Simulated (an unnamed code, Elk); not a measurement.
Density of states of KCl

```
K Cl
1.0
     3.63400    0.00000    0.00000
     0.00000    3.63400    0.00000
     0.00000    0.00000    3.63400
K Cl
1 1
Cartesian
  0.0000 0.0000 0.0000
  1.8170 1.8170 1.8170
```

The cell is COD entry 1000050, as deposited and not checked against the literature; nothing was relaxed.

The calculation used Elk 11.2.3 with local patches, DFT, TB-mBJ exchange potential with LDA correlation, all-electron APW+lo, Dirac cores, scalar-relativistic bands.

Numerical set-up: a Γ-centred 7×7×7 k mesh, Fermi–Dirac smearing of 0.0136 eV, R·Kmax = 8 on the mean sphere radius, lmax = 10, no spin polarisation; local orbitals for empty d or f shells were added to the species files; the unnamed code's LAPW agrees with Elk's plain run of this crystal within 0.15 eV in the gap (where the two part, Elk's levels and gaps are left out).

States per eV and cell, averaged over 0.4 eV, from -1.8 to 0.3 eV, with energies (bin centres) from the valence-band top; empty bins are left out. The partial columns, the largest 3 alone, are parts inside the muffin-tin spheres by angular momentum, or the part between the spheres (interstitial), summed over atoms of an element.

| E (eV) | total | Cl p | interstitial | K p |
| --- | --- | --- | --- | --- |
| -1.7 | 0.74 | 0.48 | 0.25 | 0.01 |
| -1.3 | 3.84 | 2.53 | 1.22 | 0.04 |
| -0.9 | 3.85 | 2.62 | 1.15 | 0.04 |
| -0.5 | 4.02 | 2.91 | 1.05 | 0.03 |
| -0.2 | 3.00 | 2.23 | 0.73 | 0.01 |
| 0.2 | 0.12 | 0.09 | 0.03 | 0.00 |

Q: Which of the resolved shells contributes most in the top eV of the valence band?

A: Cl p, with 73 % of all states there; K p follows with 1 %.

Wall times with 2 atoms in the input: unnamed code, 4.8 s on one thread (processor not recorded). Each time covers all that its run computed. Some hosts were shared with other jobs. The unnamed code was a development build.
